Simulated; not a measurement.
## What DFT gives for SrMgF₄

```yaml
crystal:
  lattice:
    - [3.97772, 0.00000, 0.00000]
    - [1.98886, -7.31892, 0.00000]
    - [0.00000, 0.00000, -5.69631]
  atoms:
    - { symbol: Sr, position: [0.34183, 0.31634, 0.95382] }
    - { symbol: Sr, position: [0.65817, 0.68366, 0.45382] }
    - { symbol: Mg, position: [0.91650, 0.16700, 0.40520] }
    - { symbol: Mg, position: [0.08350, 0.83300, 0.90520] }
    - { symbol: F, position: [0.83980, 0.32040, 0.68700] }
    - { symbol: F, position: [0.16020, 0.67960, 0.18700] }
    - { symbol: F, position: [0.03270, 0.93460, 0.57090] }
    - { symbol: F, position: [0.96730, 0.06540, 0.07090] }
    - { symbol: F, position: [0.79990, 0.40020, 0.21310] }
    - { symbol: F, position: [0.20010, 0.59980, 0.71310] }
    - { symbol: F, position: [0.41570, 0.16860, 0.38700] }
    - { symbol: F, position: [0.58430, 0.83140, 0.88700] }
```

The numbers come from plane-wave PAW DFT: r2SCAN, no spin polarisation, 500 eV, 7×7×5 Γ-centred k points, fermi-dirac occupations (width 0.1 eV). Nothing was relaxed.

(1) Is it stable against the elements?

(2) Give the Bader charges.

(3) Where is the largest force?

(4) What is the character of the valence top and the conduction bottom?

(5) Metal or insulator? Give the gap.

(6) What do density and ELF say about some of the short contacts?

(7) Is the cell too large or too small?

Origin: a database entry at a rescaled volume.

Answers

(1) -4.01 eV an atom against the elements' usual phases (free molecules for gases, crystals otherwise, with no correction for O₂ or N₂), so it is bound against them; other compounds may still compete. Relaxing would lower it.

(2) Bader charges in e: Sr +1.75, Mg +1.79, F -0.89. In the mean Mg gives up most and F takes most.

(3) The largest is on F7 (and as large on other atoms): 0.17 eV/Å, components (0.00, 0.16, -0.06). It makes 172° with the line to a nearest neighbour, Mg3 at 1.95 Å, pointing away from it.

(4) Within 0.7 eV of the edges, the states project mainly on F p (99 %) below the gap and on Sr s (46 %), Mg s (23 %) and F s (16 %) above it.

(5) The gap is 7.51 eV, indirect (the least direct gap found is 7.60 eV).

(6) Mg–F at 1.95 Å: least valence density 0.32 e/Å³ and ELF 0.07 there, a closed-shell (ionic or weak) contact. Sr–F at 2.49 Å: least valence density 0.21 e/Å³ and ELF 0.06 there, a closed-shell (ionic or weak) contact. Both are smooth PAW fields, read partly inside the augmentation spheres.

(7) The pressure is -2.9 GPa (compression positive), so with the atoms held at these fractions the cell would first shrink.

Timing: the run behind this (12 atoms in its input) needed 4.6 min of wall time on one thread (processor not recorded). The program was a development build.
